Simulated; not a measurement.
The system is MgI2.

```
I Mg
1.0
     4.14000    0.00000    0.00000
    -2.07000    3.58535    0.00000
     0.00000    0.00000    6.88000
I Mg
2 1
Direct
  0.66667 0.33333 0.75000
  0.33333 0.66667 0.25000
  0.00000 0.00000 0.00000
```

```yaml
Program: an electronic-structure code
Task: relaxation of cell and atoms
Functional: RPBE
Potentials_or_basis: built-in PAW
Cutoff: "420 eV (not typed: the program's choice for these potentials)"
k_mesh: 8 × 8 × 4
Occupations: fermi-dirac, width 0.05 eV
Spin: no spin polarisation
```

At the start: volume 34.04 Å³/atom.

**Question.** How do energy, volume and symmetry change on relaxing?

**Answer.** It ends after 13 steps and the volume is 45.43 Å³/atom (+33.5 %); space group P-3m1 (No. 164, to 0.05 Å).

The path:
```
step  energy change (eV)  largest force (eV/Å)  volume (Å³)
   1              0.0000                0.2166       102.12
   2             -0.0996                0.3230       114.41
   3             -0.1390                0.0396       118.62
   4             -0.1573                0.0342       123.98
   5             -0.1605                0.0094       124.87
   6             -0.1606                0.0031       125.33
   7             -0.1677                0.0023       125.33
   8             -0.1743                0.0030       130.96
   9             -0.1759                0.0087       134.29
  10             -0.1760                0.0017       135.18
  11             -0.1759                0.0088       136.61
  12             -0.1760                0.0008       136.29
  13             -0.1767                0.0007       136.29
```

Final structure:
```xyz
3
Lattice="4.2836 0.0000 0.0000 -2.1418 3.7097 0.0000 0.0000 0.0000 8.5768" Properties=species:S:1:pos:R:3 pbc="T T T"
I     2.1418    1.2366    6.8990
I     0.0000    2.4731    1.6778
Mg    0.0000    0.0000    0.0000
```

Caveat: the volume moved by over 15 %; the plane-wave basis is chosen anew once the cell has moved, so the energies of steps on either side of that aren't comparable; this functional lacks dispersion, which binds the layers, so the pressure and a relaxed spacing across them are unreliable, and here the layers came unbound; the PAW data sets come from PBE, with cores solved anew for the run's functional, which leaves a small shift of forces and pressure.

Run time: the RPBE cell relaxation behind this (3 atoms in its input) took 36 s on 2 threads of Arm Neoverse V2, with a peak memory of 0.45 GiB. Command: `dft run input.yaml --threads 2 --pin off --max-ram 5632MiB --backend cpu --events-out ev --progress --plain --runs-dir out`. The host was shared, so the time is rough. The program was a development build.
